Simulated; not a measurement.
Here is a calculation.

File input.yaml:

```yaml
crystal:
  lattice:
    - [-1.7425, 1.956, 6.344]
    - [1.7425, -1.956, 6.344]
    - [1.7425, 1.956, -6.344]
  atoms:
    - { symbol: Sr, position: [0.8524, 0.3524, 0.5] }
    - { symbol: Sr, position: [0.1476, 0.6476, 0.5] }
    - { symbol: Cu, position: [0.5, 0.0, 0.5] }
    - { symbol: O, position: [0.0, 0.0, 0.0] }
    - { symbol: O, position: [0.654, 0.154, 0.5] }
    - { symbol: O, position: [0.346, 0.846, 0.5] }
kpoints:
  mp_grid: { grid: [10, 10, 10] }
  band_path:
    path:
      - [0.0, 0.0, 0.0]
      - [-0.2688607619, 0.2688607619, 0.2688607619]
      - [-0.4950950209, 0.4950950209, 0.042626503]
      - [-0.5, 0.5, 0.0]
      - [-0.75, 0.25, 0.25]
      - [-0.5, 0.0, 0.5]
      - [-0.7311392381, -0.2688607619, 0.7311392381]
      - [-0.5, -0.5, 0.5]
    npoints: 6
scf:
  occupations: { method: fermi_dirac, width: 0.05 }
hamiltonian:
  xc: r2scan
  pseudopotentials: { kind: all_electron, lapw: { basis_error: 0.002 } }
output:
  forces: true
  stress: true
  eigenvalues: true
```

Potentials or basis: all-electron LAPW, scalar-relativistic.

Command:

```bash
$ dft run input.yaml --threads 4 --pin off --max-ram 12288MiB --backend cpu --events-out ev --progress --plain --runs-dir out
```

(1) Predict the pressure.

(2) Predict the largest force.

Results:

(1) 0.1 GPa.

(2) 0.130 eV/Å.

Caveat: an odd number of electrons without spin polarisation forces a metal; a magnetic or distorted state may lie lower; the run has no spin polarisation; semilocal functionals often make such compounds metallic where correlation or magnetic order opens a gap, which also shifts bond lengths.

The r2SCAN band structure behind this (6 atoms in its input) needed 3.9 min on 4 threads of Intel Xeon at 2.5 GHz (Skylake/Cascade Lake), with a peak memory of 2.5 GiB. The host was shared, and the program was a development build.
